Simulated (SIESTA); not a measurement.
Crystal: CaCl2 (Hydrophilite).

```
CELL_PARAMETERS angstrom
6.24000 0.00000 0.00000
0.00000 6.43000 0.00000
0.00000 0.00000 4.20000
ATOMIC_POSITIONS crystal
Ca 0.50000 0.50000 0.50000
Ca 0.00000 0.00000 0.00000
Cl 0.22500 0.82500 0.50000
Cl 0.77500 0.17500 0.50000
Cl 0.72500 0.67500 0.00000
Cl 0.27500 0.32500 0.00000
```

Base run:

* Program: SIESTA 5.4.2
* Functional: PBEsol
* Potentials or basis: PseudoDojo 0.4 standard (PBEsol files)
* Basis: DZP (energy shift 0.003 Ry; two zetas on semicore shells; d shell added on Ca)
* Grid cutoff: 800 Ry
* Energy shift: 0.003 Ry
* k mesh: 5 × 4 × 6
* Occupations: fermi-dirac, width 0.05 eV
* Spin: no spin polarisation

Its results: band gap on the k mesh 5.20 eV, direct; pressure -0.9 GPa; largest force 0.229 eV/Å.

**Question.** The run is repeated on the same cell with these changes: functional from PBEsol to LDA; potentials or basis from PseudoDojo 0.4 standard (PBEsol files) to PseudoDojo 0.4 standard (LDA files). What comes out?

**Answer.** Band gap on the k mesh 5.05 eV, direct; pressure -2.8 GPa; largest force 0.244 eV/Å.

Caveats: the basis of atomic orbitals isn't converged, which shifts pressures, moduli and gaps.

Wall-clock times with 6 atoms in the input: LDA band structure, 63 s; PBEsol band structure, 68 s. They ran on one thread of Arm Neoverse V2. Launch command: `siesta CaCl2.fdf > CaCl2.out 2>&1`. This isn't a like-for-like benchmark. The hosts were shared, so the times are rough.
